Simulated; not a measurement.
Geometry optimisation: input, command and trajectory.

```yaml
crystal:
  lattice:
    - [2.1692201163, 1.2523998181, 10.7323657249]
    - [-2.1692201163, 1.2523998181, 10.7323657249]
    - [0.0, -2.5047996362, 10.7323657249]
  atoms:
    - { symbol: Bi, position: [0.6117537459, 0.6117537459, 0.6117537459] }
    - { symbol: Bi, position: [0.3882462541, 0.3882462541, 0.3882462541] }
    - { symbol: Te, position: [0.2223746099, 0.2223746099, 0.2223746099] }
    - { symbol: Te, position: [0.7776253901, 0.7776253901, 0.7776253901] }
    - { symbol: S, position: [0.0, 0.0, 0.0] }
basis:
  ecutwfc: 420
kpoints:
  mp_grid: { grid: [12, 12, 12] }
hamiltonian:
  xc: pbe
scf:
  occupations: { method: gaussian, width: 0.02 }
output:
  forces: true
  stress: true
  eigenvalues: true
relax:
  adjacent_minimum: "off"
  f_tol: 0.01
  max_steps: 30
  cell: { stress_tol: 0.1, fix: [volume] }
```

```bash
dft run input.yaml --threads 1 --pin off --max-ram 2560MiB --backend cpu --events-out ev --progress --plain --runs-dir out
```

Theory: DFT PBE, scalar-relativistic, plane waves, PAW.

The volume is held at 1.03 times that of the relaxed cell.

Of 5 frames 4 are shown, positions in Å and forces in eV/Å; the SCF threshold varies from step to step. Steps run on the plane waves of an earlier cell, with a Pulay correction in the pressure. The basis is chosen afresh for the last frame, the zero of the energies, and at times for earlier ones too; energy and pressure step there, also at an unchanged geometry.

```xyz
5
Lattice="2.1692 1.2524 10.7324 -2.1692 1.2524 10.7324 0.0000 -2.5048 10.7324" Properties=species:S:1:pos:R:3:forces:R:3 pbc="T T T" step=1 free_energy_over_end_meV_per_atom=3.88 pressure_GPa=-1.33
Bi    0.0000    0.0000   19.6967    0.0000    0.0000   -0.0976
Bi    0.0000    0.0000   12.5004    0.0000    0.0000    0.0976
Te    0.0000    0.0000    7.1598    0.0000    0.0000    0.2340
Te    0.0000    0.0000   25.0373    0.0000    0.0000   -0.2340
S     0.0000    0.0000    0.0000    0.0000    0.0000    0.0000
5
Lattice="2.1622 1.2484 10.8018 -2.1622 1.2484 10.8018 0.0000 -2.4967 10.8018" Properties=species:S:1:pos:R:3:forces:R:3 pbc="T T T" step=2 free_energy_over_end_meV_per_atom=3.61 pressure_GPa=0.52
Bi    0.0000    0.0000   19.9026    0.0000    0.0000    0.0744
Bi    0.0000    0.0000   12.5028    0.0000    0.0000   -0.0744
Te    0.0000    0.0000    7.3623    0.0000    0.0000   -0.2444
Te    0.0000    0.0000   25.0431    0.0000    0.0000    0.2444
S     0.0000    0.0000    0.0000    0.0000    0.0000    0.0000
5
Lattice="2.1575 1.2457 10.8489 -2.1575 1.2457 10.8489 0.0000 -2.4913 10.8489" Properties=species:S:1:pos:R:3:forces:R:3 pbc="T T T" step=3 free_energy_over_end_meV_per_atom=0.19 pressure_GPa=-0.30
Bi    0.0000    0.0000   19.9520    0.0000    0.0000    0.0013
Bi    0.0000    0.0000   12.5947    0.0000    0.0000   -0.0013
Te    0.0000    0.0000    7.3249    0.0000    0.0000    0.0002
Te    0.0000    0.0000   25.2217    0.0000    0.0000   -0.0002
S     0.0000    0.0000    0.0000    0.0000    0.0000    0.0000
5
Lattice="2.1525 1.2427 10.9000 -2.1525 1.2427 10.9000 0.0000 -2.4855 10.9000" Properties=species:S:1:pos:R:3:forces:R:3 pbc="T T T" step=5 free_energy_over_end_meV_per_atom=0.00 pressure_GPa=-0.21
Bi    0.0000    0.0000   20.0487    0.0000    0.0000    0.0018
Bi    0.0000    0.0000   12.6514    0.0000    0.0000   -0.0018
Te    0.0000    0.0000    7.3655    0.0000    0.0000    0.0042
Te    0.0000    0.0000   25.3346    0.0000    0.0000   -0.0042
S     0.0000    0.0000    0.0000    0.0000    0.0000    0.0000
```

The run took 4 min on 1 thread of Intel(R) Xeon(R) Platinum 8488C (Sapphire Rapids), with other jobs on the host, peak memory 1.1 GiB.

Spin–orbit coupling is left out, which can shift energies with elements as heavy as these. The cell holds layers, and where no dispersion correction was added their binding is poorly described.